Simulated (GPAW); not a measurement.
Set up this calculation in GPAW 26.7.0, as an ASE script.

```yaml
Task: single point
Functional: optB88-vdW
Potentials_or_basis: GPAW PAW data sets (gpaw-data 1.2.1)
Cutoff: 800 eV
Basis: pw
k_mesh: 4 × 4 × 4
Occupations: fermi-dirac, width 0.05 eV
Spin: no spin polarisation
Maxiter: 150
older_calculator_legacy_gpaw: yes
```

The structure of SiO2 lies in POSCAR:

```
SiO2
1.0
    3.9755720963      2.2952976200      2.6165425814
   -3.9755720963      2.2952976200      2.6165425814
    0.0000000000     -4.5905952400      2.6165425814
Si O
3 6
Direct
    0.2843290800      0.5000000000      0.7156709200
    0.5000000000      0.7156709200      0.2843290800
    0.7156709200      0.2843290800      0.5000000000
    0.3335183350      0.6664816650      0.0000000000
    0.6664816650      0.0000000000      0.3335183350
    0.0000000000      0.3335183350      0.6664816650
    0.6905117700      0.5000000000      0.3094882300
    0.5000000000      0.3094882300      0.6905117700
    0.3094882300      0.6905117700      0.5000000000
```

The cell comes from a database or a generator and needn't be the stable form of this composition.

One way to write it, as run:

run.py

```python
from ase.dft.bandgap import bandgap
from ase.io import read, write
from gpaw import GPAW, PW

atoms = read('POSCAR')

calc = GPAW(mode=PW(800),
            xc={'name': 'optB88-vdW', 'backend': 'libvdwxc'},
            kpts={'size': (4, 4, 4), 'gamma': True},
            occupations={'name': 'fermi-dirac', 'width': 0.05},
            nbands=43,
            convergence={'density': 1e-05, 'energy': 1e-05},
            maxiter=150,
            legacy_gpaw=True,
            txt='gpaw.txt')
atoms.calc = calc
energy = atoms.get_potential_energy()
forces = atoms.get_forces()
calc.write('gs.gpw')
write('result.traj', atoms)
print(f'Energy: {energy:.6f} eV')
print('Forces (eV/A):')
print(forces.round(4))
print('Fermi level:', round(calc.get_fermi_level(), 4), 'eV')
print(f'Gap: {bandgap(calc)[0]:.4f} eV, direct: {bandgap(calc, direct=True)[0]:.4f} eV')
```

Potentials or basis: GPAW PAW data sets (gpaw-data 1.2.1), pw.

Run with:

```sh
$ OMP_NUM_THREADS=1 python run.py
```

Results of the run:

| Quantity | Value |
| --- | --- |
| Largest force | 0.673 eV/Å |
| Band gap on the k mesh | 5.59 eV, direct |

Caveat: with rounded positions the older calculator's symmetry can spoil forces and stress; the PAW data sets were made with another functional, which shifts forces and pressure a little.

It took 63 s on 1 thread of Arm Neoverse V2, with other jobs on the host, peak memory 0.4 GiB.
